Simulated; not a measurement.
**Calculated 17O NMR of the central transition for MoH4O5**

Cell: a Materials Project structure (computed, not necessarily an observed phase), taken as it stands.

Space group Pc (No. 7); a = 6.1728, b = 4.2481, c = 7.8535 Å, β = 100.65°.

| site | Wyckoff | site symmetry | x | y | z |
| --- | --- | --- | --- | --- | --- |
| H1 | 2a | 1 | 0.4332 | 0.5641 | 0.8828 |
| H2 | 2a | 1 | 0.6257 | 0.7709 | 0.1026 |
| H3 | 2a | 1 | 0.5552 | 0.2903 | 0.0049 |
| H7 | 2a | 1 | 0.4257 | 0.9944 | 0.2245 |
| Mo | 2a | 1 | 0.9947 | 0.9142 | 0.2742 |
| O11 | 2a | 1 | 0.9872 | 0.0076 | 0.9957 |
| O13 | 2a | 1 | 0.5006 | 0.5071 | 0.0008 |
| O15 | 2a | 1 | 0.9943 | 0.5063 | 0.2600 |
| O17 | 2a | 1 | 0.2972 | 0.0148 | 0.2851 |
| O18 | 2a | 1 | 0.6793 | 0.9609 | 0.1815 |

One atom of each set is listed.

The numbers come from a DFT calculation (PBE, plane waves and PAW, scalar-relativistic, 420 eV cutoff, Γ-centred 4×5×3 k-points, Fermi–Dirac smearing 0.02 eV).

17O has I = 5/2 and Q = -25.58 mb (Pyykkö 2018); at 21.1 T its Larmor frequency is ν₀ = 121.8 MHz. Only the quadrupole interaction is simulated: positions count from each site's isotropic chemical shift, and J coupling is left out, as are shift anisotropy and dipolar coupling, which fast spinning averages.

Question: Simulate the second-order pattern (fast magic-angle spinning, Gaussian broadening 0.6 kHz) of site O13 (2 H at 0.97–0.98 Å, angle 110°; also 1 H at 1.50 Å).

Answer: The calculation gives C_Q = 9.18 MHz and η = 0.75, so ν_Q = 1.38 MHz and the centre of gravity lies at -40.4 ppm (-4.92 kHz).

(offset (kHz), height): (-11.88, 0), (-11.34, 4), (-10.80, 9), (-10.26, 13), (-9.72, 22), (-9.18, 24), (-8.64, 26), (-8.10, 28), (-7.56, 31), (-7.02, 36), (-6.48, 55), (-5.94, 100), (-5.41, 92), (-4.87, 91), (-4.33, 89), (-3.79, 67), (-3.25, 56), (-2.71, 49), (-2.17, 44), (-1.63, 40), (-1.09, 37), (-0.55, 33), (-0.01, 13), (0.53, 1)

At O13 V_zz stands upright on the plane of its two bonds (within 6°).

The largest force is 0.9 eV/Å, so the atoms aren't at the calculated equilibrium and relaxing them would move these values. Without spin–orbit coupling (the program notes it for Mo) the gradients can shift by some per cent, and by up to a factor of two, as the program warns.

Cost: the run behind this (20 atoms in its input) needed 46 s on one thread of Arm Neoverse V2. Command: `dft run input.yaml --threads 1 --pin off --max-ram 2560MiB --backend cpu --events-out ev --progress --plain --runs-dir out`. The host was shared with other jobs. The program was a development build.
